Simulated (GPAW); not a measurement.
Input of a GPAW 26.7.0 run:

File run.py:

```python
from ase import Atoms
from ase.filters import FrechetCellFilter
from ase.io import write
from ase.optimize import BFGS
from ase.units import GPa
from gpaw import GPAW, PW, setup_paths

setup_paths.insert(0, '.')

atoms = Atoms(['Ge', 'Ge', 'Ge', 'Ge'],
              cell=[[4.0504045371, 0.0, 0.0],
                    [-2.0252022685, 3.5077532247, 0.0],
                    [0.0, 0.0, 10.993359]],
              scaled_positions=[[0.6666666667, 0.3333333333, 0.414848],
                                [0.3333333333, 0.6666666667, 0.914848],
                                [0.0, 0.0, 0.477452],
                                [0.0, 0.0, 0.977452]],
              pbc=True)

calc = GPAW(mode=PW(600),
            xc='PBEsol',
            kpts={'size': (6, 6, 2), 'gamma': True},
            occupations={'name': 'fermi-dirac', 'width': 0.05},
            nbands=18,
            convergence={'density': 1e-05, 'forces': 0.0001},
            maxiter=150,
            txt='gpaw.txt')
atoms.calc = calc
opt = BFGS(FrechetCellFilter(atoms, scalar_pressure=10 * GPa), trajectory='relax.traj', logfile='-')
done = opt.run(fmax=0.02, steps=60)
calc.write('gs.gpw')
write('result.traj', atoms)
print('Converged:', done)
print('Cell:', atoms.cell.cellpar().round(4))
print('Volume:', round(atoms.get_volume(), 4))
print(atoms.get_scaled_positions().round(5))
```

Potentials or basis: PAW data sets generated in the run's folder for this functional, pw.

Run with:

```console
$ gpaw-setup -f PBEsol Ge
$ OMP_NUM_THREADS=1 python run.py
```

Predict the relaxed cell.

a = 3.646 Å, b = 3.646 Å, c = 6.049 Å, α = 90.00°, β = 90.00°, γ = 120.00°.

What does it give for the band gap on the k mesh?

None (metal or under the smearing width).

Predict the space group after relaxing (to 0.05 Å).

P6_3/mmc (No. 194).

Final structure:
```
Ge
1.0
     3.64561    0.00000    0.00000
    -1.82280    3.15719    0.00000
     0.00000    0.00000    6.04933
Ge
4
Cartesian
  1.8228 1.0524 1.9412
  0.0000 2.1048 4.9658
  0.0000 0.0000 3.4566
  0.0000 0.0000 6.4813
```

Caveat: the real-space grid changes only in steps as the cell moves.

Timing: the PBEsol cell relaxation behind this (4 atoms in its input) took 7.3 min of wall time on one thread of Arm Neoverse V1. The host was shared with other jobs, which can slow a run.
